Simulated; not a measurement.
Ge: what changed settings do

All trials start from this input:

```yaml
crystal:
  lattice:
    - [1.488052925, -2.59468961, 0.0]
    - [1.488052925, 2.59468961, 0.0]
    - [0.0, 0.0, 4.72759579]
  atoms:
    - { symbol: Ge, position: [0.66655337, 0.33344663, 0.25] }
    - { symbol: Ge, position: [0.33344663, 0.66655337, 0.75] }
basis:
  ecutwfc: 420
kpoints:
  mp_grid: { grid: [6, 6, 4] }
hamiltonian:
  xc: pbe
scf:
  occupations: { method: gaussian, width: 0.1 }
output:
  forces: true
  stress: true
  eigenvalues: true
```

Command:

```bash
dft run input.yaml --threads 1 --pin off --max-ram 1331MiB --backend cpu --events-out ev --progress --plain --runs-dir out
```

The run converges in 6 SCF iterations on 39 irreducible k-points: pressure 3.20 GPa, no gap.

These settings were drawn at random to show what each does; none of the numbers is a converged property of the crystal. Each trial's input is given as a difference from the reference's; energies are extrapolated to zero smearing where there is one, and pressure is positive in compression.

Problem. Trial 1:

```diff
 hamiltonian:
-  xc: pbe
+  xc: lda-pz81
+  dispersion: none
 scf:
-  occupations: { method: gaussian, width: 0.1 }
+  occupations: { method: tetrahedron_uncorrected }
+  max_iter: 51
```

What does the program give?

Solution. The program refuses the input:

```text
Error: YAML parse error: error: line 14 column 7: hamiltonian.xc: unknown variant `lda-pz81`, expected one of `lda`, `lda-pw`, `pw92`, `pbe`, `pbesol`, `rpbe`, `revpbe`, `blyp`, `pbe0`, `revpbe0`, `b3lyp`, `b3lyp5`, `hse06`, `wpbeh`, `hiss`, `lc_wpbe`, `cam_b3lyp`, `hf`, `r2scan` …
```

Next try, with these keys changed back:

```diff
 hamiltonian:
-  xc: lda-pz81
+  xc: pbe
```

The run converges in 6 SCF iterations on 39 irreducible k-points: pressure 7.28 GPa, largest force 0.005 eV/Å, no gap. It warns that the printed bands weren't solved further after the SCF.

Problem. Trial 2:

```diff
 crystal:
   atoms:
-    - { symbol: Ge, position: [0.66655337, 0.33344663, 0.25] }
+    - { symbol: Ge, position: [0.66655337, 0.33344663, 0.2605762003] }
 basis:
-  ecutwfc: 420
+  ecutwfc: "21 Ry"
+  ecutrho_ratio: -4
 hamiltonian:
-  xc: pbe
+  xc: lda
 scf:
+  n_extra_bands: 0
+  max_iter: 58
```

What happens?

Solution. The program refuses the input:

```text
Error: YAML parse error: error: line 11 column 18: invalid u32
```

Next try, with these keys changed back:

```diff
 basis:
-  ecutrho_ratio: -4
```

The program refuses the input:

```text
Error: inconsistent input (scf.n_extra_bands, scf.occupations.method): n_bands = 14 leaves no empty band above the 14 bands per channel that the deck's 28 electrons occupy, and the occupations search for the Fermi level (a smearing at a finite width, or tetrahedra): a level found among occupied bands alone can fill a metal as an insulator …
```

Next try, with these keys changed back:

```diff
 scf:
-  n_extra_bands: 0
```

The run converges in 7 SCF iterations on 47 irreducible k-points: pressure -1.86 GPa, largest force 0.112 eV/Å, no gap. It warns that the cutoff lies under the recommended one, 420 eV for these potentials.

Problem. Trial 3:

```diff
 crystal:
   lattice:
-    - [1.488052925, -2.59468961, 0.0]
-    - [1.488052925, 2.59468961, 0.0]
-    - [0.0, 0.0, 4.72759579]
+    - [1.6646683524, -2.9026505748, 0.0]
+    - [1.6646683524, 2.9026505748, 0.0]
+    - [0.0, 0.0, 5.2887091329]
 basis:
+  ecutrho_ratio: 12
 kpoints:
-  mp_grid: { grid: [6, 6, 4] }
+  mp_grid: { kspacing: 1.1 }
 hamiltonian:
-  xc: pbe
+  xc: rpbe
 scf:
-  occupations: { method: gaussian, width: 0.1 }
+  occupations: { method: fermi_dirac, width: -0.1 }
+  mixing: { algorithm: anderson, preconditioner: local_kerker }
+  algorithm: density_mixing
+  max_iter: 300
+accuracy: high
```

How does this run end?

Solution. The program refuses the input:

```text
Error: invalid value for `scf.occupations.width`: must be finite and ≥ 0; got -0.1 eV
```

Next try, with these keys changed back:

```diff
 scf:
-  occupations: { method: fermi_dirac, width: -0.1 }
+  occupations: { method: gaussian, width: 0.1 }
```

The run converges in 9 SCF iterations on 6 irreducible k-points: pressure -14.05 GPa, largest force 0.003 eV/Å, no gap. Forces of RPBE on these PAW sets can be off by 10 %.

Problem. Trial 4:

```diff
 basis:
-  ecutwfc: 420
+  ecutwfc: 500
 hamiltonian:
-  xc: pbe
+  xc: r2scan
 scf:
-  occupations: { method: gaussian, width: 0.1 }
+  occupations: { method: methfessel_paxton }
```

How does this run end?

Solution. The run converges in 6 SCF iterations on 39 irreducible k-points: pressure 1.07 GPa, largest force 0.004 eV/Å, no gap.

Problem. Trial 5:

```diff
 crystal:
   atoms:
-    - { symbol: Ge, position: [0.33344663, 0.66655337, 0.75] }
+    - { symbol: Ge, position: [0.33344663, 0.66655337, 0.75], spin: 2.0 }
 basis:
-  ecutwfc: 420
+  ecutwfc: 500
 hamiltonian:
-  xc: pbe
+  xc: r2scan
+  dispersion: vdw-df
 scf:
+  lower_state_search: "off"
+  max_iter: 94
 output:
+  populations: true
+magnetization:
+  spin_polarized: false
```

What happens?

Solution. The program refuses the input:

```text
Error: YAML parse error: error: line 15 column 15: hamiltonian.dispersion: `vdw-df` is not `none`, `rvv10`, `d3bj`, `d3bjatm`, `d4` or a map `{method: …, s8: …, a1: …, a2_bohr: …}` (numbers without units, a2 in bohr) or `{method: …, functional: …}`
```

Next try, with these keys changed back:

```diff
 hamiltonian:
-  dispersion: vdw-df
```

The program refuses the input:

```text
Error: inconsistent input (magnetization.spin_polarized): false but per-atom `spin:`, `per_species`, `initial_magnetization`, `magnetic_field`, or `spin_locking` is set
```

Next try, with these keys changed back:

```diff
 crystal:
   atoms:
-    - { symbol: Ge, position: [0.33344663, 0.66655337, 0.75], spin: 2.0 }
+    - { symbol: Ge, position: [0.33344663, 0.66655337, 0.75] }
 scf:
-  lower_state_search: "off"
 output:
-  populations: true
-magnetization:
-  spin_polarized: false
```

The run converges in 6 SCF iterations on 39 irreducible k-points: pressure 1.06 GPa, largest force 0.003 eV/Å, no gap.

Problem. Trial 6 (volume scaled):

```diff
 crystal:
   lattice:
-    - [1.488052925, -2.59468961, 0.0]
-    - [1.488052925, 2.59468961, 0.0]
-    - [0.0, 0.0, 4.72759579]
+    - [1.3644883663, -2.379232437, 0.0]
+    - [1.3644883663, 2.379232437, 0.0]
+    - [0.0, 0.0, 4.3350268985]
 basis:
-  ecutwfc: 420
+  ecutwfc: "19 Ha"
 hamiltonian:
-  xc: pbe
+  xc: blyp
 scf:
+  mixing: { algorithm: broyden, beta: 0.29 }
+  max_iter: 97
 output:
+  populations: true
```

What does the program give?

Solution. The run converges in 7 SCF iterations on 39 irreducible k-points: pressure 50.45 GPa, largest force 0.009 eV/Å, no gap. Forces of BLYP on these PAW sets can be off by 10 %.